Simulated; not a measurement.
Input and command of a calculation (plane waves; scalar-relativistic PAW potentials unless the input names others):

```yaml
crystal:
  lattice:
    - [1.7332585526, 1.0006972918, 6.0400354]
    - [-1.7332585526, 1.0006972918, 6.0400354]
    - [0.0, -2.0013945838, 6.0400354]
  atoms:
    - { symbol: Zr, position: [0.0035190375, 0.0035190375, 0.0035190375] }
    - { symbol: Cl, position: [0.5749844061, 0.5749844061, 0.5749844061] }
    - { symbol: Cl, position: [0.7544965564, 0.7544965564, 0.7544965564] }
basis:
  ecutwfc: "22.0 Ry"
kpoints:
  mp_grid: { grid: [9, 9, 9] }
hamiltonian:
  xc: pbe
  pseudopotentials: { kind: paw_fr }
scf:
  occupations: { method: gaussian, width: 0.02 }
  mixing: { algorithm: anderson, beta: 0.1, ndim: 8 }
output:
  forces: true
  eigenvalues: true
  stress: true
magnetization:
  noncollinear: true
  spin_orbit: true
```

```bash
dft run input.yaml --threads 1 --pin off --max-ram 1331MiB --backend cpu --events-out ev --progress --plain --runs-dir out
```

Abridged log:
```
Warning: basis.ecutwfc = 299.32524870 eV is below the records' recommended 420 eV, and the density's cutoff is lower with it unless basis.ecutrho_ratio is high enough to keep the records' density cutoff: compare with a run at a higher cutoff
Basis set: ecut = 299.32524870 eV, 725 PW (Γ), FFT grids on a1−a3, a2−a3, a3, exchange–correlation on 40×40×72 points (8 copies of the dense FFT grid, shifted against one another)
Bands: 34, of which v1, the nominal top of the filled ones, is band 26 counted from 1 (25 counted from 0)
Symmetry: 6 space group operations + 6 with time reversal
k-points: 85 of 729 (time reversal used)
SCF iter   1: F=—  HF=-6355.099027 eV  |F-HF|=—  |Δ(HF+E_count)|=         —  Δρ=1.25e-1  dr2=3.80e1  dr2_m=0.00e0 (ungated) ethr=3.10e-3  |M|=0.00e0 ∫|m|=0.00e0 μB  |m|>n=0.0e0 m-floor=0.0e0 τ_xc=0.0e0  β_m=0.10  ⟨swp⟩=8.9  Hψ=15222  notcnv=0
SCF iter   2: F=—  HF=-6350.072411 eV  |F-HF|=—  |Δ(HF+E_count)|=    5.03e0  Δρ=5.52e-2  dr2=7.72e0  dr2_m=0.00e0 (ungated) ethr=3.10e-3  |M|=0.00e0 ∫|m|=0.00e0 μB  |m|>n=0.0e0 m-floor=0.0e0 τ_xc=0.0e0  β_m=0.10  ⟨swp⟩=4.0  Hψ=7393  notcnv=0  defer=286  κ⁻¹=1.0e0(r=1)
SCF iter   3: F=—  HF=-6348.563635 eV  |F-HF|=—  |Δ(HF+E_count)|=    1.51e0  Δρ=2.00e-2  dr2=5.08e-1  dr2_m=0.00e0 (ungated) ethr=3.10e-3  |M|=0.00e0 ∫|m|=0.00e0 μB  |m|>n=0.0e0 m-floor=0.0e0 τ_xc=0.0e0  β_m=0.10  ⟨swp⟩=3.4  Hψ=5760  notcnv=0  defer=258  κ⁻¹=1.2e-3(r=2)
SCF iter   4: F=—  HF=-6348.479807 eV  |F-HF|=—  |Δ(HF+E_count)|=   8.38e-2  Δρ=1.57e-2  dr2=1.11e-1  dr2_m=0.00e0 (ungated) ethr=1.96e-3  |M|=0.00e0 ∫|m|=0.00e0 μB  |m|>n=0.0e0 m-floor=0.0e0 τ_xc=0.0e0  β_m=0.10  ⟨swp⟩=2.7  Hψ=5034  notcnv=0  defer=260  κ⁻¹=2.9e-5(r=3)
SCF iter   5: F=—  HF=-6348.477907 eV  |F-HF|=—  |Δ(HF+E_count)|=   1.90e-3  Δρ=5.65e-3  dr2=9.51e-3  dr2_m=0.00e0 (ungated) ethr=4.28e-4  |M|=0.00e0 ∫|m|=0.00e0 μB  |m|>n=0.0e0 m-floor=0.0e0 τ_xc=0.0e0  β_m=0.10  ⟨swp⟩=2.1  Hψ=4333  notcnv=0  defer=260  κ⁻¹=1.3e-6(r=4)
SCF iter   6: F=—  HF=-6348.481778 eV  |F-HF|=—  |Δ(HF+E_count)|=   3.87e-3  Δρ=3.95e-3  dr2=8.23e-3  dr2_m=0.00e0 (ungated) ethr=3.66e-5  |M|=0.00e0 ∫|m|=0.00e0 μB  |m|>n=0.0e0 m-floor=0.0e0 τ_xc=0.0e0  β_m=0.10  ⟨swp⟩=2.4  Hψ=4161  notcnv=0  defer=260  κ⁻¹=1.1e-6(r=5)
SCF iter   7: F=—  HF=-6348.481432 eV  |F-HF|=—  |Δ(HF+E_count)|=   3.47e-4  Δρ=1.04e-3  dr2=1.21e-3  dr2_m=0.00e0 (ungated) ethr=3.16e-5  |M|=0.00e0 ∫|m|=0.00e0 μB  |m|>n=0.0e0 m-floor=0.0e0 τ_xc=0.0e0  β_m=0.10  ⟨swp⟩=2.4  Hψ=4454  notcnv=0  defer=260  κ⁻¹=2.7e-8(r=6)
SCF iter   8: F=—  HF=-6348.481313 eV  |F-HF|=—  |Δ(HF+E_count)|=   1.18e-4  Δρ=7.06e-4  dr2=6.63e-4  dr2_m=0.00e0 (ungated) ethr=4.65e-6  |M|=0.00e0 ∫|m|=0.00e0 μB  |m|>n=0.0e0 m-floor=0.0e0 τ_xc=0.0e0  β_m=0.10  ⟨swp⟩=1.0  Hψ=3218  notcnv=0  defer=260  κ⁻¹=8.1e-9(r=7)
SCF iter   9: F=—  HF=-6348.481206 eV  |F-HF|=—  |Δ(HF+E_count)|=   1.07e-4  Δρ=3.30e-4  dr2=1.01e-4  dr2_m=0.00e0 (ungated) ethr=2.55e-6  |M|=0.00e0 ∫|m|=0.00e0 μB  |m|>n=0.0e0 m-floor=0.0e0 τ_xc=0.0e0  β_m=0.10  ⟨swp⟩=2.8  Hψ=3693  notcnv=0  defer=260  κ⁻¹=4.2e-8(r=7)
SCF iter  10: F=—  HF=-6348.481202 eV  |F-HF|=—  |Δ(HF+E_count)|=   4.56e-6  Δρ=1.55e-4  dr2=3.09e-5  dr2_m=0.00e0 (ungated) ethr=3.87e-7  |M|=0.00e0 ∫|m|=0.00e0 μB  |m|>n=0.0e0 m-floor=0.0e0 τ_xc=0.0e0  β_m=0.10  ⟨swp⟩=2.1  Hψ=4228  notcnv=0  defer=258  κ⁻¹=5.5e-8(r=7)
SCF iter  11: F=—  HF=-6348.481194 eV  |F-HF|=—  |Δ(HF+E_count)|=   7.94e-6  Δρ=6.54e-5  dr2=1.67e-6  dr2_m=0.00e0 (ungated) ethr=1.19e-7  |M|=0.00e0 ∫|m|=0.00e0 μB  |m|>n=0.0e0 m-floor=0.0e0 τ_xc=0.0e0  β_m=0.10  ⟨swp⟩=2.0  Hψ=3876  notcnv=0  defer=258  κ⁻¹=1.9e-7(r=7)
SCF iter  12: F=—  HF=-6348.481194 eV  |F-HF|=—  |Δ(HF+E_count)|=   3.75e-7  Δρ=1.84e-5  dr2=2.30e-7  dr2_m=0.00e0 (ungated) ethr=6.44e-9  |M|=0.00e0 ∫|m|=0.00e0 μB  |m|>n=0.0e0 m-floor=0.0e0 τ_xc=0.0e0  β_m=0.10  ⟨swp⟩=2.0  Hψ=4858  notcnv=0  defer=258  κ⁻¹=3.8e-7(r=7)
SCF iter  13: F=-6348.481194 eV  HF=-6348.481194 eV  |F-HF|=2.65e-8  |Δ(HF+E_count)|=   6.69e-8  Δρ=1.25e-5  dr2=6.63e-8  dr2_m=0.00e0 (ungated) ethr=3.85e-10  |M|=0.00e0 ∫|m|=0.00e0 μB  |m|>n=0.0e0 m-floor=0.0e0 τ_xc=0.0e0  ⟨swp⟩=10.8  Hψ=12572  notcnv=0
SCF 1 converged in 13 iterations: F = -6348.481194 eV  dr2 = 6.63e-8
SCF converged after 13 iterations
Stability not checked: this state was not tested for a lower state beside it, because the mixer in use, unlike msr1, does not test its closes by its own steps (another_mixer; see scf.mixing.algorithm and scf.lower_state_search)
Magnetization: |M| = 0.0000 μB, M = (+0.0000, +0.0000, +0.0000) μB
Absolute magnetization: 0.0000 μB (∫|m|)
  site 0: m = (+0.0000, +0.0000, +0.0000) μB, |m| = 0.0000 μB  (R = 1.04 Å)
  site 1: m = (+0.0000, +0.0000, +0.0000) μB, |m| = 0.0000 μB  (R = 1.09 Å)
  site 2: m = (+0.0000, +0.0000, +0.0000) μB, |m| = 0.0000 μB  (R = 1.04 Å)
Free energy (F): -6348.481194 eV
Harris-Foulkes:  -6348.481194 eV  (|F-HF|=2.65e-8)
Internal energy: -6348.481194 eV  (E = F + TS)
E sigma→0 (E₀):  -6348.481194 eV
Fermi energy:    10.492767 eV
--- Forces (eV/Å), atoms counted from 1 ---
  atom   1  Zr     0.00000000     0.00000000    -1.71236663
  atom   2  Cl     0.00000000     0.00000000     0.46068520
  atom   3  Cl     0.00000000     0.00000000     1.25153631
--- Stress (GPa, compression-positive) ---
        0.860912       0.000000       0.000000
        0.000000       0.860912       0.000000
        0.000000       0.000000       7.218854
  P = ⅓ Tr σ = 2.9802 GPa (29.802 kbar)
```

Apart from outputs and empty bands, the input differs from a reference run on usual settings in basis.ecutwfc: 420 → "22.0 Ry"; hamiltonian.pseudopotentials: not typed → {"kind": "paw_fr"}; magnetization: not typed → {"noncollinear": true, "spin_orbit": true}; scf.mixing.algorithm: not typed → "anderson"; scf.mixing.beta: not typed → 0.1; scf.mixing.ndim: not typed → 8. The reference, at the same geometry (not necessarily relaxed), gave pressure 2.94 GPa, largest force 1.699 eV/Å, gap on the mesh 0.98 eV. This run converged in 13 SCF iterations (reference: 6) with a total energy on another zero (with these potentials totals step by a constant when spin–orbit coupling is switched, so their difference is no spin–orbit energy), pressure 2.98 GPa, largest force 1.712 eV/Å, gap on the mesh 0.97 eV. 

Of two timed runs behind this (inputs of 3 atoms), the shorter took 17 s of wall time and the longer 67 s, on one thread (processor not recorded). Among them: PBE single point, 17 s. The program was a development build.
